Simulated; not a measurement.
The system is Co2Ge.

```
Ge Co
1.0
     4.00528    0.00000    0.00000
    -2.00264    3.46867    0.00000
     0.00000    0.00000    5.01505
Ge Co
2 4
Direct
  0.66667 0.33333 0.75000
  0.33333 0.66667 0.25000
  0.33333 0.66667 0.75000
  0.00000 0.00000 0.00000
  0.00000 0.00000 0.50000
  0.66667 0.33333 0.25000
```

The cell is a database's computed one.

Base run:

```yaml
Program: an electronic-structure code
Functional: PBEsol
Potentials_or_basis: built-in PAW
Cutoff: "420 eV (not typed: the program's choice for these potentials)"
k_mesh: 7 × 7 × 5
Occupations: fermi-dirac, width 0.05 eV
Spin: collinear spin, ferromagnetic start
Starting_moments: "[0.0, 0.0, 0.5, 0.5, 0.5, 0.5] μB"
Fixed_moment: 2 μB
```

Its results: pressure -8.2 GPa; site moments Ge -0.02; Co +0.34, +0.73 μB.

Problem. After a change of settings the same cell gave: pressure -4.6 GPa; site moments Ge -0.02; Co +0.71, +1.34 μB. Which change was it?
A. fixed moment from 2 μB to 6 μB; moments at the start from [0.0, 0.0, 0.5, 0.5, 0.5, 0.5] to [0.0, 0.0, 1.5, 1.5, 1.5, 1.5]
B. fixed moment from 2 μB to 4 μB; moments at the start from [0.0, 0.0, 0.5, 0.5, 0.5, 0.5] to [0.0, 0.0, 1.0, 1.0, 1.0, 1.0]
C. fixed moment from 2 μB to 8 μB; moments at the start from [0.0, 0.0, 0.5, 0.5, 0.5, 0.5] to [0.0, 0.0, 2.0, 2.0, 2.0, 2.0]
D. fixed moment from 2 μB to 12 μB; moments at the start from [0.0, 0.0, 0.5, 0.5, 0.5, 0.5] to [0.0, 0.0, 3.0, 3.0, 3.0, 3.0]

Solution. B.

Caveats: the total moment is fixed, so each spin has its own Fermi level; the PAW data sets come from PBE, with cores solved anew for the run's functional, which leaves a small shift of forces and pressure; the thresholds are loose for stress.

Cost: 7 timed runs behind this (PBEsol single point; inputs of 6 atoms) took 8.1 to 12 s of wall time each (median 9.7 s), on 2 threads of Arm Neoverse V2. Launch command: `dft run input.yaml --threads 2 --pin off --max-ram 5632MiB --backend cpu --events-out ev --progress --plain --runs-dir out`. The hosts were shared with other jobs. The program was a development build.
